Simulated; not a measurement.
# MgSe: pressure against volume

MgSe, P6_3mc, a = 4.256 Å, c = 6.865 Å. This isn't the usual stable structure of the compound. The program: PBE, PAW, 420 eV, Γ-centred 6×6×4 mesh on 4 atoms, Gaussian smearing 0.02 eV; no spin polarisation. Shape and atoms are relaxed at each volume; pressure is positive in compression.

```tsv
V (Å³/atom)	P (GPa)
23.687	7.49
24.495	5.17
25.302	?
26.110	1.49
26.918	0.03
27.725	-1.22
28.533	-2.30
29.609	-3.50
```

Q: Take V0 = 26.918 Å³/atom, count pressures from its P0 = 0.03 GPa, fit the third-order Birch–Murnaghan form to the other rows, and predict the missing pressure.

A: With the Eulerian strain f = ½[(V0/V)^(2/3) − 1] and y = (P − P0)/[3f(1 + 2f)^(5/2)], the form is the line y = B0 + 1.5 B0 (B0′ − 4) f. Rows (f, y): 0.04449, 45.2; 0.03245, 45.1; 0.01026, 45.1; -0.00975, 44.9; -0.01905, 44.9; -0.03077, 44.8. Means f = 0.004605, y = 45.000; Σ(Δf)² = 0.004415, ΣΔfΔy = 0.02220; the slope is their ratio. y = 44.98 + 5.029 f GPa, so B0 = 45.0 GPa and B0′ = 4 + 2 × (5.029)/(3 × 44.98) = 4.07. At V = 25.302, f = 0.02107, y = 45.09 and P = 3.19 GPa. The run gave 3.19 GPa, the same to the digits shown.

Wall time of the runs with 4 atoms in the input, where recorded: PBE fixed-volume relaxation (7 runs), 16 to 25 s each; PBE cell relaxation, 31 s. They ran on one thread of Intel Xeon Platinum 8259CL (Skylake/Cascade Lake). The times give a sense of scale, and aren't a controlled comparison. The hosts were shared with other jobs. The program was a development build.
